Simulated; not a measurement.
Rb₂S

Method: PBEsol, scalar-relativistic; no spin polarisation; PAW, 420 eV, 8×8×8 k-mesh, Gaussian smearing of 0.05 eV; PAW files: the program's generated set soft_2.

```
CELL_PARAMETERS angstrom
0.00000 3.83771 3.83771
3.83771 0.00000 3.83771
3.83771 3.83771 0.00000
ATOMIC_POSITIONS crystal
Rb 0.25000 0.25000 0.25000
Rb 0.75000 0.75000 0.75000
S 0.00000 0.00000 0.00000
```

The chain of runs began from a cell as deposited in COD, expanded in volume.

The cell is relaxed to zero pressure at this level.

Elastic constants come from the stress of slightly strained cells with relaxed atoms, in GPa, Voigt order xx, yy, zz, yz, xz, xy in the Cartesian frame of the vectors above.

```
31.2 10.7 10.7  0.0  0.0  0.0
10.7 31.2 10.7  0.0  0.0  0.0
10.7 10.7 31.2  0.0  0.0  0.0
 0.0  0.0  0.0  6.8  0.0  0.0
 0.0  0.0  0.0  0.0  6.8  0.0
 0.0  0.0  0.0  0.0  0.0  6.8
```

Q: Is the crystal mechanically stable, and what are its polycrystalline moduli?

A: Stable against homogeneous strain: the smallest eigenvalue of the tensor is 6.8 GPa. Hill averages: K = 17.6 GPa, G = 8.0 GPa, E = 21 GPa, ν = 0.30.

For a cubic crystal three numbers say it all: C11 = 31.2, C12 = 10.7, C44 = 6.8 GPa. K = (C11 + 2C12)/3 = 17.6 GPa. The two shear moduli are C44 and C′ = (C11 − C12)/2 = 10.3 GPa, so Zener's ratio C44/C′ is 0.66: the crystal is stiffest along ⟨100⟩ and softest along ⟨111⟩. The Cauchy pressure C12 − C44 is 3.9 GPa; pair forces would make it zero if every atom sat on a centre of inversion, which isn't so here, so internal relaxation also enters.

The equation of state, an independent route, gives B0 = 17.6 GPa, against 17.6 GPa here.

Wall-clock times with 3 atoms in the input, where recorded: PBEsol single point (5 runs), 1.6 to 5.1 s each; PBEsol elastic-constant run, 34 s. They ran on 4 threads (processor not recorded). This isn't a like-for-like benchmark. The program was a development build.
